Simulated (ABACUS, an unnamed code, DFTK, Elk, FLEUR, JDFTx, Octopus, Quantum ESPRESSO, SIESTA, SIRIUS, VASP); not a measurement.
One calculation of GaN, 12 ways

```
CELL_PARAMETERS angstrom
0.00000 2.25350 2.25350
2.25350 0.00000 2.25350
2.25350 2.25350 0.00000
ATOMIC_POSITIONS crystal
Ga 0.00000 0.00000 0.00000
N 0.25000 0.25000 0.25000
```

The cell is a database's computed one, not the measured one.

Alike in all runs: task single point; functional PBEsol; k mesh 10 × 10 × 10; occupations fermi-dirac, width 0.05 eV; no spin polarisation; no spin-orbit coupling. Pressure is positive in compression and, in plane waves, holds the error of the finite cutoff.

| program and potentials | plane-wave cutoff (eV) | notes | band gap (eV) | pressure (GPa) |
| --- | --- | --- | --- | --- |
| JDFTx, PseudoDojo-SR-PBEsol-0.4.1-standard with smoothed tails | 1143 | 9 valence electrons an atom on average | 1.71 | -0.91 |
| DFTK, PseudoDojo SR PBEsol 0.4.1 standard (PBEsol) | 1143 | 9 valence electrons an atom on average | 1.71 | -0.91 |
| ABACUS, PseudoDojo NC SR 0.4.1 PBEsol standard, plane waves | 1143 | 9 valence electrons an atom on average | 1.71 | -0.94 |
| SIRIUS, all-electron FP-LAPW, apw+lo standard | - | - | 1.68 | - |
| unnamed code, all-electron LAPW, scalar-relativistic | - | - | 1.68 | -1.12 |
| Octopus, pseudodojo_pbesol (PseudoDojo 0.4, PBEsol) | - | 9 valence electrons an atom on average | 1.70 | - |
| VASP, PBE PAW files Ga_d, N, 520 eV | 520 | potentials made for PBE; 9 valence electrons an atom on average | 1.68 | -1.31 |
| Elk, all-electron APW+lo, large basis | - | - | 1.68 | - |
| SIESTA, files PseudoDojo sr-pbesol-0.4.1-standard, DZP (energy shift 0.003 Ry; two zetas on semicore shells) | - | atomic basis; 9 valence electrons an atom on average | 1.80 | 1.42 |
| FLEUR, all-electron, FLAPW | - | - | 1.68 | - |
| SIRIUS, PseudoDojo 0.4.1 PBEsol standard (scalar relativistic) | 1152 | 9 valence electrons an atom on average | 1.71 | -0.93 |
| Quantum ESPRESSO, GBRV 1.5 PBEsol | 762 | 12 valence electrons an atom on average | 1.69 | -0.68 |

The band gap spans 1.68 (Elk, all-electron APW+lo, large basis) to 1.80 eV (SIESTA, files PseudoDojo sr-pbesol-0.4.1-standard, DZP (energy shift 0.003 Ry; two zetas on semicore shells)), with all-electron results at 1.68. The pressure spans -1.31 (VASP, PBE PAW files Ga_d, N, 520 eV) to 1.42 GPa (SIESTA, files PseudoDojo sr-pbesol-0.4.1-standard, DZP (energy shift 0.003 Ry; two zetas on semicore shells)), with all-electron results at -1.12. The pressure on the cell as given of SIESTA, files PseudoDojo sr-pbesol-0.4.1-standard, DZP (energy shift 0.003 Ry; two zetas on semicore shells) lies far from the others; the cause wasn't traced. Rows in atomic bases carry the error of their basis and grid, which can be large.

The functional is the same throughout but for its coding, so the spread measures potentials, basis and numerics; runs on potential files found faulty are left out.

Time and hardware (inputs of 2 atoms): PBEsol single point in the unnamed code, 37 s on one thread. Time covers all that its run computed. The hosts were shared with other jobs. The unnamed code was a development build. The version of Quantum ESPRESSO was 7.5.
